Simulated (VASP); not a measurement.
The system is CaClF.

```
Ca Cl F
1.0
     3.90740    0.00000    0.00000
     0.00000    3.90740    0.00000
     0.00000    0.00000    6.95721
Ca Cl F
2 2 2
Direct
  0.50000 0.00000 0.19304
  0.00000 0.50000 0.80696
  0.50000 0.00000 0.64581
  0.00000 0.50000 0.35419
  0.00000 0.00000 0.00000
  0.50000 0.50000 0.00000
```

| Quantity | Value |
| --- | --- |
| Program | VASP 6.6.1 |
| Task | relaxation of cell and atoms |
| Functional | PBEsol |
| Potentials or basis | VASP PAW PBE potentials, release 64 (Ca_sv, Cl, F) |
| Cutoff | 600 eV |
| k mesh | 6 × 6 × 4 |
| Occupations | tetrahedron |
| Spin | no spin polarisation |

At the start: pressure -3.2 GPa; volume 17.70 Å³/atom.

Problem. Where does the relaxation end?

Solution. Over 9 steps the energy falls by 10.0 meV/atom and the volume is 16.69 Å³/atom (-5.7 %); space group P4/nmm (No. 129, to 0.05 Å).

The path:
| step | energy change (eV) | largest force (eV/Å) | pressure (GPa) | volume (Å³) |
| --- | --- | --- | --- | --- |
| 1 | 0.0000 | 0.1101 | -3.17 | 106.22 |
| 2 | -0.0549 | 0.1446 | -0.04 | 100.93 |
| 3 | -0.0549 | 0.1431 | -0.05 | 100.95 |
| 4 | -0.0567 | 0.0911 | -0.04 | 100.77 |
| 5 | -0.0582 | 0.0584 | 0.00 | 100.38 |
| 6 | -0.0590 | 0.0417 | 0.00 | 100.31 |
| 7 | -0.0601 | 0.0121 | 0.02 | 100.09 |
| 8 | -0.0602 | 0.0062 | 0.00 | 100.14 |
| 9 | -0.0603 | 0.0047 | -0.01 | 100.17 |

Final structure:
```xyz
6
Lattice="3.8511 0.0000 0.0000 0.0000 3.8511 0.0000 0.0000 0.0000 6.7541" Properties=species:S:1:pos:R:3 pbc="T T T"
Ca    1.9255    0.0000    1.3244
Ca    3.8511    1.9255    5.4297
Cl    1.9255    0.0000    4.3418
Cl    0.0000    1.9255    2.4123
F     0.0000    0.0000    0.0000
F     1.9255    1.9255    0.0000
```

Caveat: the PAW data sets were made with another functional, which shifts forces and pressure a little.

Run time: the PBEsol cell relaxation behind this (6 atoms in its input) took 5.7 min on one MPI rank of Intel Xeon 6975P-C (Granite Rapids). Launch command: `mpirun -np 1 vasp_std > vasp.out`. The host was shared with other jobs.
